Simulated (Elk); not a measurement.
**Density of states of GdTl**

```xyz
2
Lattice="3.8136 0.0000 0.0000 0.0000 3.8136 0.0000 0.0000 0.0000 3.8136" Properties=species:S:1:pos:R:3 pbc="T T T"
Gd    0.0000    0.0000    0.0000
Tl    1.9068    1.9068    1.9068
```

Structure from Materials Project entry mp-19966 (possibly hypothetical), not relaxed further.

Semilocal functionals without a Hubbard term describe localised f shells poorly; where the shell is localised, the real material differs.

Runs of this kind can end on a higher state of the open shell or of the magnetic order, so this needn't be the ground state of the method.

Spin–orbit coupling is left out, though it moves levels of the heavy atoms by tenths of an eV or more.

Method: DFT, PBE, all-electron APW+lo, Dirac cores, scalar-relativistic bands in Elk 11.2.3 with local patches.

Settings: a Γ-centred 9×9×9 k mesh, Fermi–Dirac smearing of 0.0816 eV, R·Kmax = 8 on the mean sphere radius, lmax = 10, spin-polarised from start moments Gd1 up, ending with a cell moment of 7.18 μB; no run of a second program bears this one out, and levels, gaps and moments can depend on Elk's basis and start.

States per eV and cell, averaged over 0.4 eV, from -12.1 to 6.6 eV, with energies (bin centres) from the Fermi level; empty bins are left out. The partial columns, the largest 3 alone, are parts inside the muffin-tin spheres by angular momentum, or the part between the spheres (interstitial), summed over atoms of an element and both spins.

```csv
E (eV),spin-up,spin-down,Gd f,Tl d,interstitial
-12.0,0.08,0.08,0.00,0.15,0.01
-11.6,7.83,7.85,0.01,15.11,0.50
-11.2,5.06,5.04,0.00,9.76,0.31
-8.9,0.01,0.00,0.00,0.00,0.01
-8.5,0.07,0.04,0.00,0.00,0.04
-8.1,0.13,0.10,0.00,0.00,0.10
-7.7,0.19,0.16,0.00,0.00,0.14
-7.4,0.29,0.25,0.00,0.00,0.20
-7.0,0.51,0.41,0.00,0.01,0.31
-6.6,0.71,0.72,0.01,0.02,0.45
-6.2,0.44,0.57,0.01,0.01,0.31
-5.8,0.17,0.21,0.01,0.00,0.11
-5.4,0.07,0.09,0.01,0.00,0.04
-5.0,0.02,0.03,0.01,0.00,0.01
-4.7,12.06,0.01,11.90,0.01,0.12
-4.3,6.08,0.00,5.99,0.00,0.07
-3.9,0.05,0.00,0.01,0.00,0.02
-3.5,0.12,0.03,0.00,0.00,0.08
-3.1,0.19,0.11,0.00,0.00,0.17
-2.7,0.31,0.19,0.00,0.01,0.27
-2.3,0.71,0.32,0.01,0.01,0.54
-2.0,0.87,0.77,0.02,0.02,0.85
-1.6,0.57,0.90,0.03,0.02,0.74
-1.2,0.62,0.61,0.04,0.02,0.60
-0.8,0.82,0.65,0.08,0.03,0.68
-0.4,0.85,0.74,0.18,0.03,0.67
0.0,0.48,2.57,1.99,0.02,0.51
0.4,1.23,11.80,10.89,0.05,1.02
0.7,1.17,4.76,4.13,0.03,0.78
1.1,1.04,0.83,0.18,0.03,0.68
1.5,0.81,1.62,0.20,0.04,0.91
1.9,0.57,1.13,0.09,0.04,0.63
2.3,1.02,0.85,0.06,0.07,0.67
2.7,1.02,0.43,0.03,0.06,0.48
3.1,0.89,0.61,0.02,0.06,0.50
3.4,0.81,1.12,0.03,0.07,0.62
3.8,0.85,0.98,0.03,0.06,0.54
4.2,0.70,0.80,0.02,0.04,0.42
4.6,0.88,0.86,0.02,0.04,0.44
5.0,0.88,0.73,0.02,0.03,0.40
5.4,0.50,0.56,0.01,0.02,0.27
5.8,0.41,0.83,0.02,0.02,0.33
6.1,0.59,0.90,0.02,0.03,0.41
6.5,0.78,0.62,0.02,0.04,0.42
```

**Question.** Which of the resolved shells contributes most within 0.3 eV of the Fermi level?

**Answer.** Gd f, with 79 % of all states there; Gd d follows with 6 %.

**Question.** Where is the centre of the filled Gd f states between -15 eV and the top of the filled states?

**Answer.** -4.43 eV from the Fermi level.

Cost: the Elk run behind this (2 atoms in its input) took 5.4 min (wall time) on one thread (processor not recorded). Command: `OMP_NUM_THREADS=1 elk`.
